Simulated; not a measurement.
# EuS: the effect of functional

Crystal: EuS.

```
CELL_PARAMETERS angstrom
0.00000 3.01770 3.01770
3.01770 0.00000 3.01770
3.01770 3.01770 0.00000
ATOMIC_POSITIONS crystal
Eu 0.00000 0.00000 0.00000
S 0.50000 0.50000 0.50000
```

The cell isn't the ideal one: volume scaled by 1.04.

Alike in all runs:

| Property | Result |
| --- | --- |
| Program | unnamed code |
| Task | single point |
| Potentials or basis | all-electron LAPW, scalar-relativistic |
| Cutoff | 201 eV (chosen from the basis error) |
| Basis error allowed | 0.001 eV/atom |
| k mesh | 8 × 8 × 8 |
| Occupations | fermi-dirac, width 0.05 eV |
| Spin | collinear spin, ferromagnetic start |
| Starting moments | [7.0, 0.0] μB |

```tsv
functional	pressure (GPa)	moment (μB)
LDA	-8.4	6.98
PBEsol	?	?
r2SCAN	-3.6	7.00
```

What does the run with functional PBEsol give?

Pressure -6.6 GPa; moment 6.99 μB.

Caveats: an open f shell can end in a state above the lowest; a cell with one magnetic atom can't hold antiferromagnetic order, which such compounds often take.

Wall-clock times with 2 atoms in the input: LDA single point, 8.3 s; PBEsol single point, 9.2 s; r2SCAN single point, 20 s. They ran on 2 threads of Intel Xeon Platinum 8488C (Sapphire Rapids). This isn't a like-for-like benchmark. The hosts were shared with other jobs. The program was a development build.
